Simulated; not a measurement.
**HgF2 with Cu replacing Hg: gradients before and after relaxing the atoms**

Start: a supercell of HgF2 (fluorite type, Fm-3m) built from a structure deposited in the COD, with all atoms left at the host's positions.

Space group Fm-3m (No. 225); a = 11.0800 Å.

| site | Wyckoff | site symmetry | x | y | z |
| --- | --- | --- | --- | --- | --- |
| Cu | 4a | m-3m | 0.0000 | 0.0000 | 0.0000 |
| Hg2 | 24d | m.mm | 0.2500 | 0.2500 | 0.0000 |
| Hg8 | 4b | m-3m | 0.5000 | 0.5000 | 0.5000 |
| F9 | 32f | .3m | 0.1250 | 0.1250 | 0.1250 |
| F12 | 32f | .3m | 0.6250 | 0.3750 | 0.3750 |

One atom of each set is listed; the run and its k-mesh use a cell of 24 atoms with edges of 7.83, 7.83, 7.83 Å.

Level of theory: DFT, PBE, plane waves and PAW, scalar-relativistic, 420 eV cutoff, Γ-centred 3×3×3 k-points, Fermi–Dirac smearing 0.01 eV, cell charge -1.

The largest force at the start is 0.29 eV/Å. Relaxing the ions at fixed cell moves them by 0.060 Å at most (atom 24, F) and 0.035 Å rms. End positions:

Cu (0.0000, 0.0000, 0.0000)
Hg2 (0.2500, 0.2500, 0.0000)
Hg8 (0.5000, 0.5000, 0.5000)
F9 (0.1219, 0.1219, 0.1219)
F12 (0.6247, 0.3753, 0.3753)

| site | moved (Å) | first shell before | first shell after | V_zz before (10²¹ V/m²) | η before |
| --- | --- | --- | --- | --- | --- |
| Cu | 0.000 | 8 F at 2.40 Å | 8 F at 2.34 Å | 0.00 | – |
| Hg2 | 0.000 | 8 F at 2.40 Å | 8 F at 2.40–2.42 Å | 1.09 | 0.90 |
| F9 | 0.060 | 1 Cu at 2.40 Å, 3 Hg at 2.40 Å | 1 Cu at 2.34 Å, 3 Hg at 2.42 Å | -2.04 | 0.00 |
| F12 | 0.005 | 4 Hg at 2.40 Å | 4 Hg at 2.39–2.40 Å | 0.28 | 0.00 |

(1) How do the gradients change?

Answers

(1) 

| site | V_zz after | η after | change of V_zz |
| --- | --- | --- | --- |
| Cu | 0.00 | – | 0.00 |
| Hg2 | -1.30 | 0.67 | – |
| F9 | -1.24 | 0.00 | +0.80 |
| F12 | 0.29 | 0.00 | +0.01 |

The largest change of V_zz along a kept axis is on F9, from -2.04 to -1.24. In per cent, |V_zz| changes by -39 on F (all sites that start above 2). On Hg2 the largest principal value lies along another axis in the second run, so the two V_zz can't be compared directly. Other sites without a gradient aren't listed.

The run isn't spin-polarised, and a state with spin may lie lower. The defect repeats with the cell of 24 atoms, so it feels its images: sites between two images don't show the values beside a lone defect, and zeros or small values of η there can come from the images' arrangement. A uniform background compensates the cell's charge. The defect cell has no gap above 0.1 eV on its mesh, so the values can hang on the smearing and the k-mesh. Spin–orbit coupling is left out, which by the program's warning shifts gradients at and beside heavy atoms such as Hg by some per cent, and by up to a factor of two.
Before: The neighbours have not yet relaxed around the defect (largest force 0.29 eV/Å), so a real crystal will differ.
After: The relaxation keeps the site symmetry m-3m of the start, so the impurity can't leave its site; a distortion that would localise the partly filled state isn't explored.

Of two timed runs behind this (inputs of 24 atoms), the shorter took 38 s of wall time and the longer 78 s, on one thread of Arm Neoverse V1. Launch command: `dft run input.yaml --threads 1 --pin off --max-ram 3072MiB --backend cpu --events-out ev --progress --plain --runs-dir out`. The machines were shared, so the times are rough. The program was a development build.
